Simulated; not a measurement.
Debugging a projected density of states of SnSe, space group Pmmn (Python API).

The script, `snse_pdos.py`:
```python
"""Projected density of states of SnSe."""

import logging
import sys

import dft as az
from ase import Atoms
import matplotlib.pyplot as plt
import numpy as np

logging.basicConfig(stream=sys.stdout, format="%(levelname)s %(message)s")
logger = logging.getLogger("snse")
logger.setLevel(logging.INFO)

FUNCTIONAL = "lda"
MESH = (4, 2, 6)
FILLING = "fixed"
TOLERANCE = 1e-09
N_EMPTY = 22

atoms = Atoms(
    ["Sn", "Sn", "Sn", "Sn", "Se", "Se", "Se", "Se"],
    scaled_positions=[
        (0.5, 0.370242, 0.913276),
        (0.5, 0.629758, 0.913276),
        (0.0, 0.870242, 0.086724),
        (0.0, 0.129758, 0.086724),
        (0.5, 0.160812, 0.030988),
        (0.5, 0.839188, 0.030988),
        (0.0, 0.660812, 0.969012),
        (0.0, 0.339188, 0.969012),
    ],
    cell=[
        (5.744179, 0.0, 0.0),
        (0.0, 13.13297, 0.0),
        (0.0, 0.0, 3.045758),
    ],
    pbc=True,
)
system = az.Crystal.from_ase(atoms)

job = (
    system.calculation()
    .functional(FUNCTIONAL)
    .kpoints(*MESH)
    .occupations(FILLING)
    .scf(tolerance=TOLERANCE)
    .scf(extra_bands=N_EMPTY)
    .density_of_states(projected=True, energy_step=0.1)
)
out = job.run()
summary = out.report

dos = out.density_of_states()
energy = np.asarray(dos.energies_ev) - dos.fermi_ev
curves = {}
for site in out.projected_density_of_states().sites:
    for shell in site.shells:
        weight = sum(np.sum(curve.g_bin_mean_per_ev, axis=0) for curve in shell.curves)
        name = f"{site.species} {shell.label}"
        curves[name] = curves.get(name, 0) + weight

window = (energy > -10) & (energy < 6)
fig, ax = plt.subplots(figsize=(5.5, 3.5))
for name, g in curves.items():
    if g[window].max() > 0.05:
        ax.plot(energy[window], g[window], label=name, lw=1)
        logger.info(f"{name:8s} peak {g[window].max():7.3f} states/eV at {energy[window][g[window].argmax()]:6.2f} eV")
ax.set(xlabel="E - E_F (eV)", ylabel="states/eV")
ax.legend(fontsize=7)
fig.tight_layout()
fig.savefig("pdos.png", dpi=100)
```

```console
$ python snse_pdos.py
DeckWarning: basis.ecutwfc = 420 eV, auto-derived from the records' recommended cutoffs: set by Sn (normal level)
RunWarning: iter 1: σ=0 fill of 60 bands saw a band overlap (occupied 9.4305 eV > unoccupied 6.5606 eV) — on an unconverged iterate often a transient of an unconverged empty band; one that stands at the close is told there (band_overlap_at_count); if the run fails to converge, the spectrum is likely genuinely metallic at σ=0 — use a smearing of finite width or the tetrahedron method (which not every kind of run takes: see the entry of scf.occupations.method in the input reference), with at [...]
RunWarning: the bands overlap at the fill by count (60 filled at each k-point of a channel): the highest filled level, 9.651558 eV at k-index 8, stands 3.1826 eV over the lowest empty one, 6.468919 eV at k-index 3, so that a fill of the lowest levels lies lower and no gap is reported. A metal, or a carrier in a host's bands, wants a smearing of finite width or the tetrahedron method (`scf.occupations.method`). A defect's level that its images broaden is meant whole, and this fill is then the right one; a shifted mesh or single k-points narrow the overlap
INFO Sn 5S    peak   1.803 states/eV at  -9.88 eV
INFO Sn 5P    peak   3.977 states/eV at   3.12 eV
INFO Se 4S    peak   0.183 states/eV at  -9.08 eV
INFO Se 4P    peak   4.665 states/eV at  -5.38 eV
```
(Warnings from the package without file and line, shortened.)

No error stopped it. What is wrong with the input all the same?

The fault: fixed occupations, though the bands overlap at this level of theory. The correction:

```diff
--- before
+++ after
@@ -16,3 +16,4 @@
 MESH = (4, 2, 6)
-FILLING = "fixed"
+FILLING = "fermi_dirac"
+WIDTH_EV = 0.05
 TOLERANCE = 1e-09
@@ -45,3 +46,3 @@
     .kpoints(*MESH)
-    .occupations(FILLING)
+    .occupations(FILLING, width=WIDTH_EV)
     .scf(tolerance=TOLERANCE)
```

With that change:

```console
$ python snse_pdos.py
DeckWarning: basis.ecutwfc = 420 eV, auto-derived from the records' recommended cutoffs: set by Sn (normal level)
INFO Sn 5S    peak   1.801 states/eV at  -7.94 eV
INFO Sn 5P    peak   4.147 states/eV at   5.06 eV
INFO Se 4S    peak   0.176 states/eV at  -7.04 eV
INFO Se 4P    peak   4.492 states/eV at  -3.54 eV
```
(Warnings from the package without file and line.)

What to keep in mind:
- The mesh is modest for a metal, so energies can be off by several to tens of meV an atom and pressures by half a GPa or more; differences at equal mesh fare better.
- Peaks are the largest values inside the energy window taken; deeper bands lie outside it.
- This cell is a computed structure, which may not be the phase found in nature.
- Curves are summed over the cell's atoms. Only shells that the potentials hold have channels, so projections don't add up to the total, least of all where a shell is missing (p of most metals); heights and places of peaks move with the mesh.
- The computed bands are complete only to about 7.5 eV above the Fermi level; beyond that the density of states is undercounted.
- Wall time of the script: 31 s on 1 thread of Arm Neoverse V2, with other jobs on the host, peak memory 0.72 GiB.
